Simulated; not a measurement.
TaP:

```
Ta P
1.0
    -1.66250    1.66250    5.70070
     1.66250   -1.66250    5.70070
     1.66250    1.66250   -5.70070
Ta P
2 2
Direct
  0.74958 0.74958 0.00000
  0.49958 0.99958 0.50000
  0.16642 0.16642 0.00000
  0.91642 0.41642 0.50000
```

The cell is a database's computed one.

Base run:

- Program: an electronic-structure code
- Functional: PBEsol
- Potentials or basis: all-electron LAPW, scalar-relativistic
- Cutoff: 235 eV (chosen from the basis error)
- Basis error allowed: 0.002 eV/atom
- k mesh: 11 × 11 × 11
- Occupations: fermi-dirac, width 0.05 eV
- Spin: no spin polarisation

Its results: band gap on the k mesh none (metal or under the smearing width); pressure -4.2 GPa; largest force 0.013 eV/Å.

Question: The run is repeated on the same cell with these changes: hubbard terms from none to Ta d U = 2 eV. What comes out?

Answer: Band gap on the k mesh none (metal or under the smearing width); pressure -3.1 GPa; largest force 0.009 eV/Å.

Caveats: U is the effective U less J, on atomic orbitals that reach past the spheres (some runs); U without spin polarisation on a metal has little footing (some runs); the U is typed as a test and isn't derived for this compound (some runs).

Cost: of two timed runs behind this (inputs of 4 atoms), the shorter took 3 min of wall time and the longer 3.8 min, on 2 threads of Intel Xeon at 2.5 GHz (Skylake/Cascade Lake). Launch command: `dft run input.yaml --threads 2 --pin off --max-ram 8192MiB --backend cpu --events-out ev --progress --plain --runs-dir out`. The hosts were shared with other jobs. The program was a development build.
